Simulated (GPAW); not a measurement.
# ZnSe (Stilleite) (F-43m) in GPAW: a series of runs

Aim: see how the results for ZnSe (Stilleite) move with the level of theory and the settings. Levels: LDA, PBE. Tasks: single point.

Everything below comes from runs of GPAW 26.7.0. Logs are shortened: lines on timing, memory, paths and dates and some standing lists are left out, and cuts for length are marked. The log counts tension as positive stress, the text compression.

**Measured values to compare with.**

“Alloy Disordering Effects on the Thermal Conductivity and Energy Gap Temperature Dependence of Cd1−xZnxSe Ternary Crystals Grown by the Bridgman Method”, 2023, pmc:10253836 reports, for a bulk crystal of ZnSe at 300 K: band gap 2.695 ± 0.003 eV (an exciton energy, a little under the gap).

The results are compared with them further down.

## (1) The structure

Symmetry: F-43m, No. 216, cubic system. Conventional cell: a = 5.668 Å, b = 5.668 Å, c = 5.668 Å, α = 90.00°, β = 90.00°, γ = 90.00°. Se (site symmetry -43m) is surrounded by 4 Zn at 2.45 Å. Around Zn (site symmetry -43m) lie 4 Se at 2.45 Å.

## (2) Single point, LDA

run.py reads:

```python
from ase import Atoms
from ase.dft.bandgap import bandgap
from ase.io import write
from ase.units import GPa
from gpaw import GPAW, PW

atoms = Atoms(['Se', 'Zn'],
              cell=[[0.0, 2.8338, 2.8338],
                    [2.8338, 0.0, 2.8338],
                    [2.8338, 2.8338, 0.0]],
              scaled_positions=[[0.75, 0.75, 0.75],
                                [0.0, 0.0, 0.0]],
              pbc=True)

calc = GPAW(mode=PW(400),
            xc='LDA',
            kpts={'size': (7, 7, 7), 'gamma': True},
            occupations={'name': 'fermi-dirac', 'width': 0.01},
            nbands=18,
            convergence={'density': 1e-05, 'energy': 1e-05},
            maxiter=150,
            txt='gpaw.txt')
atoms.calc = calc
energy = atoms.get_potential_energy()
forces = atoms.get_forces()
stress = atoms.get_stress()
calc.write('gs.gpw')
write('result.traj', atoms)
print(f'Energy: {energy:.6f} eV')
print('Forces (eV/A):')
print(forces.round(4))
print('Stress (GPa):', (stress / GPa).round(3))
print('Fermi level:', round(calc.get_fermi_level(), 4), 'eV')
print(f'Gap: {bandgap(calc)[0]:.4f} eV, direct: {bandgap(calc, direct=True)[0]:.4f} eV')
```

Potentials or basis: the program's PAW data sets (release 1.2.1) made for this functional, pw.

On the command line:

```bash
OMP_NUM_THREADS=1 python run.py
```

gpaw.txt:

```text
__  _  _
 | _ |_)|_||  |
 |__||  | ||/\| - 26.7.0

Input parameters:
  mode=PW(ecut=400.0),
  convergence={'density': 1e-05, 'energy': 1e-05},
  kpts=MonkhorstPack(size=(7, 7, 7), gamma=True),
  maxiter=150,
  nbands=18,
  occupations=Occupations(name='fermi-dirac', width=0.01),
  xc=XC(name='LDA')

Diagonalizing LCAO Hamiltonian
Converting LCAO to pw mode

                    Se

       Zn

Atoms  # Å, Bohr magnetons
|   | symbol |        x |        y |        z |    initial magnetic moments |
|---|--------|----------|----------|----------|-----------------------------|
| 0 |     Se | 4.250700 | 4.250700 | 4.250700 | ( 0.0000,  0.0000,  0.0000) |
| 1 |     Zn | 0.000000 | 0.000000 | 0.000000 | ( 0.0000,  0.0000,  0.0000) |

Unit cell  # Å
| periodic |        x |        y |        z |  lengths |    angles |
|----------|----------|----------|----------|----------|-----------|
|      yes | 0.000000 | 2.833800 | 2.833800 | 4.007598 | 60.000000 |
|      yes | 2.833800 | 0.000000 | 2.833800 | 4.007598 | 60.000000 |
|      yes | 2.833800 | 2.833800 | 0.000000 | 4.007598 | 60.000000 |

Number of symmetries: 24
Symmetry operations  # r_c * U_cc + t_c -> r_c
|    | kind |            matrix            |
|----|------|------------------------------|
|  0 |  E   |  1, 0, 0,  0, 1, 0,  0, 0, 1 |
|  1 |  σ   |  1, 0, 0,  0, 0, 1,  0, 1, 0 |
|  2 |  σ   |  1, 0,-1,  0, 1,-1,  0, 0,-1 |
|  3 |  C3  |  1, 0,-1,  0, 0,-1,  0, 1,-1 |
|  4 |  C3  |  1,-1, 0,  0,-1, 1,  0,-1, 0 |
|  5 |  σ   |  1,-1, 0,  0,-1, 0,  0,-1, 1 |
|  6 |  σ   |  0, 1, 0,  1, 0, 0,  0, 0, 1 |
|  7 |  C3  |  0, 1, 0,  0, 0, 1,  1, 0, 0 |
|  8 |  C2  |  0, 1,-1,  1, 0,-1,  0, 0,-1 |
|  9 |  S4  |  0, 1,-1,  0, 0,-1,  1, 0,-1 |
| 10 |  C3  |  0, 0, 1,  1, 0, 0,  0, 1, 0 |
| 11 |  σ   |  0, 0, 1,  0, 1, 0,  1, 0, 0 |
| 12 |  S4  |  0, 0,-1,  1, 0,-1,  0, 1,-1 |
| 13 |  C3  |  0, 0,-1,  0, 1,-1,  1, 0,-1 |
| 14 |  S4  |  0,-1, 1,  1,-1, 0,  0,-1, 0 |
| 15 |  C2  |  0,-1, 1,  0,-1, 0,  1,-1, 0 |
| 16 |  C3  |  0,-1, 0,  1,-1, 0,  0,-1, 1 |
| 17 |  S4  |  0,-1, 0,  0,-1, 1,  1,-1, 0 |
| 18 |  S4  | -1, 1, 0, -1, 0, 1, -1, 0, 0 |
| 19 |  C3  | -1, 1, 0, -1, 0, 0, -1, 0, 1 |
| 20 |  C3  | -1, 0, 1, -1, 1, 0, -1, 0, 0 |
| 21 |  S4  | -1, 0, 1, -1, 0, 0, -1, 1, 0 |
| 22 |  σ   | -1, 0, 0, -1, 1, 0, -1, 0, 1 |
| 23 |  C2  | -1, 0, 0, -1, 0, 1, -1, 1, 0 |

BZ-sampling:
  Number of BZ points: 343
  Number of IBZ points: 20

  Monkhorst-Pack size: [7, 7, 7]
  Monkhorst-Pack shift: [0, 0, 0]

K-points  # in reciprocal-cell coordinates
|     |                                coordinates |     weight |
|-----|--------------------------------------------|------------|
|   0 | (  0.00000000,   0.00000000,   0.00000000) | 0.00291545 |
|   1 | (  0.14285714,   0.14285714,   0.00000000) | 0.01749271 |
|   2 | (  0.14285714,   0.14285714,   0.14285714) | 0.02332362 |
|   3 | (  0.28571429,   0.14285714,   0.14285714) | 0.03498542 |
|   4 | (  0.28571429,   0.28571429,   0.00000000) | 0.01749271 |
|   5 | (  0.28571429,   0.28571429,   0.14285714) | 0.06997085 |
|   6 | (  0.28571429,   0.28571429,   0.28571429) | 0.02332362 |
|   7 | (  0.42857143,  -0.28571429,  -0.28571429) | 0.03498542 |
|   8 | (  0.42857143,   0.28571429,  -0.42857143) | 0.13994169 |
|   9 | (  0.42857143,   0.28571429,  -0.28571429) | 0.06997085 |
| ... |                                            |            |
|  19 | (  0.42857143,   0.42857143,   0.42857143) | 0.02332362 |

Plane wave coefficients: 869
Cutoff: 400.0 eV

Spin-components: 1 (collinear spins)
Bands:           18
Projectors:      11
Spin-degeneracy: 2
Datatype:        complex128

Density:
  Valence electrons: 18.0
  Components: 1
  Grid points: [20 20 20]
  Charge: 0.0  # |e|

Potential:
  Grid points: [20 20 20]

species:
  Se:
    name:    Selenium
    Z:       34.0
    valence: 6
    core:    28
    charge:  0.0  # [|e|]
    compensation charges:
      type: gauss
      rc: 0.27  # [Å]
      lmax: 2
    cutoffs:
      filter: 1.77  # [Å]
      core: 2.67  # [Å]
    projectors
    | kind |    occ | energy [eV] | rcut [Å] |
    |------|--------|-------------|----------|
    |   4s |  2.000 |     -17.472 |    0.847 |
    |   4p |  4.000 |      -6.656 |    1.005 |
    |    s |        |       9.739 |    0.847 |
    |    p |        |      20.555 |    1.005 |
    |    d |        |       0.000 |    0.847 |

    Using partial waves for Se as LCAO basis

  Zn:
    name:    Zinc
    Z:       30.0
    valence: 12
    core:    18
    charge:  0.0  # [|e|]
    compensation charges:
      type: gauss
      rc: 0.37  # [Å]
      lmax: 2
    cutoffs:
      filter: 2.14  # [Å]
      core: 2.28  # [Å]
    projectors
    | kind |    occ | energy [eV] | rcut [Å] |
    |------|--------|-------------|----------|
    |   4s |  2.000 |      -6.218 |    1.286 |
    |   4p |  0.000 |      -1.230 |    1.270 |
    |   3d | 10.000 |     -10.426 |    1.180 |
    |    s |        |      20.994 |    1.286 |
    |    p |        |      25.981 |    1.270 |
    |    d |        |      16.786 |    1.180 |

    Using partial waves for Zn as LCAO basis

Reference energy: -114805.075344  # eV

eigensolver:
  PPCG
  Converge bands: occupied
  niter=2

density mixing:
  MSR1-Mixer
  Pratt-step length: 0.05
  Maximum mixing coefficient: 0.75
  Old densities: 10
  SVD Regularization: 0.005
  Good broyden scale: 1.0
  Trust region scale: 1.0
  Backstep threshold: 4.0
  History deletion threshold: 6.0
  Fourier metric: weight=20.0, sigma=0.015

occupation numbers:
  Fermi-Dirac:
    width: 0.0100  # eV

poisson solver:
  ecut: 3200.0  # eV

xc functional:
  name: None

convergence criteria:
- Maximum integral of absolute [dens]ity change: 1e-05 electrons / valence electron
- Maximum [total energy] change in last 3 cyles: 1e-05 eV / valence electron
- Maximum integral of absolute [eigenst]ate change: 4e-08 eV^2 / valence electron
maximum number of iterations: 150

SCF iterations
|iter     | |      energy | eigst |  dens |
|---------|-|-------------|-------|-------|
|iter:   1| |   -7.645786 | -0.31 |       |
|iter:   2| |   -7.587086 | -2.21 | -1.26 |
|iter:   3| |   -7.396606 | -1.72 | -1.30 |
|iter:   4| |   -7.391801 | -2.86 | -1.85 |
|iter:   5| |   -7.391827 | -4.40 | -2.36 |
|iter:   6| |   -7.391810c| -5.09 | -3.31 |
|iter:   7| |   -7.391815c| -6.44 | -3.73 |
|iter:   8| |   -7.391816c| -7.35 | -4.13 |
|iter:   9| |   -7.391816c| -8.10c| -5.49c|

Converged in 9 steps
Energy contributions relative to reference atoms: (reference = -114805.075344)

Energy contributions:
  Kinetic:          10.379968
  Coulomb:          -8.841269
  Zero:             -0.075835
  External:          0.000000
  Xc:               -8.854680
  Entropy:          -0.000000
  Spinorbit:         0.000000
  ----------------------------
  Free energy:      -7.391816
  Extrapolated:     -7.391816

dipole moment: (-7.131528, -7.131528, -7.131528)  # |e|*Ang

Fermi level: 3.942
Eigenvalues  # (at kpt = [0.000, 0.000, 0.000])
| band index |      eig [eV] | occ [0-2] |
|------------|---------------|-----------|
|          0 |        -9.754 |     2.000 |
|          1 |        -3.070 |     2.000 |
|          2 |        -3.070 |     2.000 |
|          3 |        -3.070 |     2.000 |
|          4 |        -2.710 |     2.000 |
|          5 |        -2.710 |     2.000 |
[... 10 lines left out ...]
|         16 |        16.453 |     0.000 |
|         17 |        16.453 |     0.000 |

Gap: 1.044 eV
Transition (v -> c):
  (s=0, k=0, n=8, [0.00, 0.00, 0.00]) -> (s=0, k=0, n=9, [0.00, 0.00, 0.00])
No difference between direct/indirect transitions

Forces  # eV/Ang
|        x |        y |        z |
|----------|----------|----------|
|  0.00000 |  0.00000 | -0.00000 |  # Se   0
| -0.00000 | -0.00000 | -0.00000 |  # Zn   1

Stress tensor  # eV/Ang^3
|         x |         y |         z |
|-----------|-----------|-----------|
|  0.028338 | -0.000000 | -0.000000 |
| -0.000000 |  0.028338 |  0.000000 |
| -0.000000 |  0.000000 |  0.028338 |

# Writing to gs.gpw (mode='')
```

It took 4.9 s on 1 thread of Arm Neoverse V2, shared host; peak memory 0.13 GiB.

These settings aren't checked as converged: the numbers below hold their error.

What came out:

```yaml
Free_energy: -7.3918 eV
Pressure: -4.5 GPa
Band_gap_on_the_k_mesh: 1.04 eV, direct
```

Caveat: the cutoff is short for stress and forces, so pressures can be off by a GPa or more.

(Continued in part 2 of 2.)
